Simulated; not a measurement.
## A series in volume per atom on LiPb

All results are calculated. Periodic Kohn-Sham DFT of a crystal at fixed atoms; pressure and stress are positive in compression; the energy is the free energy less that of spherical unpolarised free atoms; site moments are those in the method's own spheres, positive along +z.

Cell of the first row (space group R-3m, No. 166):
```
cell vectors (Å)
   2.4430     1.4105     2.0209
  -2.4430     1.4105     2.0209
   0.0000    -2.8210     2.0209
atoms (fractions of the cell vectors)
Li  0.50000  0.50000  0.50000
Pb  0.00000  0.00000  0.00000
```

Settings of every row: method frozen-core PAW; functional PBE; relativity scalar; k mesh 10x10x10; filling fermi-dirac; smearing width 0.03 eV; wave cutoff 420 eV; paw set soft_2.

Atom start moment: 0 on all atoms.

Limits: no spin-orbit coupling on heavy atoms.

| row | volume per atom (Å³) | pressure (GPa) |
| --- | --- | --- |
| 1 | 20.891 | 3.268 |
| 2 | 21.547 | 1.91 |
| 3 | 22.213 | 0.74 |
| 4 | 22.879 | ? |
| 5 | 23.546 | -1.06 |

Question: what pressure should row 4 give?

Worked fit of pressure. Take u = (V_r/V)^(2/3) − 1 with V_r = 21.88 Å³ an atom, which is twice the finite (Eulerian) strain; such expansions in the strain, on which the Birch-Murnaghan equation of state is built, carry the rest volume and the bulk modulus. The shown rows have u = 0.03132, 0.01028, -0.01002, -0.04774. Least squares give pressure = 1.3 + 57.532 × u + 169.59 × u² GPa; a straight line predicts inner rows, each left out in turn, worse (root mean square 0.17 against 0.0014 GPa). The rows lie off it by 0.000, 0.001, -0.001, 0.000. The pressure vanishes at u = -0.0243, or V = 22.7 Å³ an atom, and there the bulk modulus at fixed shape and fractions is B = −V dP/dV = (2/3)(1 + u) dP/du = 32.1 GPa. Letting shape and atoms relax would as a rule lower it, by much in layered, chain or molecular crystals. The withheld row has u = -0.02933, so the fit gives 1.3 + 57.532 × (-0.02933) + 169.59 × (-0.02933)² = -0.242 GPa.

The calculation gave -0.243 GPa. The fit lies 0.001 GPa (0.023 % of the column's range) above it, one unit of the last digit.

Timing: 5 timed runs behind this (inputs of 2 atoms) needed 5.3 to 19 s of wall time each (median 6 s), on one thread (processor not recorded). Launch command: `dft run input.yaml --threads 1 --pin off --max-ram 2048MiB --backend cpu --events-out ev --progress --plain --runs-dir out`. The program was a development build.
